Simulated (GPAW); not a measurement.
## Ti3Nb: relaxation of cell and atoms with PBEsol

Crystal: Ti3Nb.

```
Nb Ti
1.0
     4.13343    0.00000    0.00000
     0.00000    4.13343    0.00000
     0.00000    0.00000    4.13343
Nb Ti
1 3
Direct
  0.00000 0.00000 0.00000
  0.50000 0.50000 0.00000
  0.50000 0.00000 0.50000
  0.00000 0.50000 0.50000
```

The cell comes from a database or a generator and needn't be the stable form of this composition.

- Program: GPAW 26.7.0
- Task: relaxation of cell and atoms
- Functional: PBEsol
- Potentials or basis: PAW data sets generated in the run's folder for this functional
- Cutoff: 600 eV
- Basis: pw
- k mesh: 6 × 6 × 6
- Occupations: fermi-dirac, width 0.05 eV
- Spin: no spin polarisation
- Target pressure: 30 GPa
- Maxiter: 150
- Optimizer: BFGS
- Fmax: 0.02 eV/Å
- Max steps: 60
- Target pressure: 30 GPa
- Convergence: density=1e-05 forces=0.0001

The relaxed volume is 14.24 Å³/atom. The relaxed cell is a = 3.848 Å, b = 3.848 Å, c = 3.848 Å, α = 90.00°, β = 90.00°, γ = 90.00° and the space group after relaxing (to 0.05 Å) is Pm-3m (No. 221). The energy change on relaxing (the enthalpy is what falls) is +221.6 meV/atom. The ionic steps are 5 and the pressure after relaxing is 30.0 GPa. The band gap on the k mesh is none (metal or under the smearing width).

Step by step:
```
step  energy change (eV)  largest force (eV/Å)  pressure (GPa)  volume (Å³)
   1              0.0000                0.0000           -5.52        70.62
   2             -0.0426                0.0000           -0.37        67.72
   3              0.6554                0.0000           25.07        58.29
   4              0.9054                0.0000           30.38        56.88
   5              0.8865                0.0000           30.00        56.98
```

Final structure:
```cif
data_structure
_symmetry_space_group_name_H-M 'P 1'
_symmetry_Int_Tables_number 1
_cell_length_a 3.8480
_cell_length_b 3.8480
_cell_length_c 3.8480
_cell_angle_alpha 90.000
_cell_angle_beta 90.000
_cell_angle_gamma 90.000
_cell_volume 56.98
loop_
_atom_site_label
_atom_site_type_symbol
_atom_site_fract_x
_atom_site_fract_y
_atom_site_fract_z
_atom_site_occupancy
Nb1 Nb 0.00000 0.00000 0.00000 1
Ti1 Ti 0.50000 0.50000 0.00000 1
Ti2 Ti 0.50000 0.00000 0.50000 1
Ti3 Ti 0.00000 0.50000 0.50000 1
```

Levels at points of the mesh, in eV from the Fermi level:
```
           k point  band 21  band 22  band 23  band 24  band 25  band 26  band 27  band 28
(0.00, 0.00, 0.00)    -3.06    -3.06    -3.06     0.69     0.69     0.69     3.07     3.07
(0.50, 0.00, 0.00)    -1.83    -1.14    -1.13    -1.13    -0.41    -0.41     1.17     1.25
(0.50, 0.50, 0.00)    -1.16    -1.16    -1.02    -0.67    -0.58    -0.40    -0.40    -0.27
(0.50, 0.50, 0.50)     0.18     0.18     0.51     0.51     0.51     0.58     0.58     0.58
```

It took 2.5 min on 1 thread of Arm Neoverse V2 (shared host), peak memory 0.24 GiB.

Caveat: the real-space grid changes only in steps as the cell moves; the volume moved by over 15 % at a fixed basis, so the end points are rough.
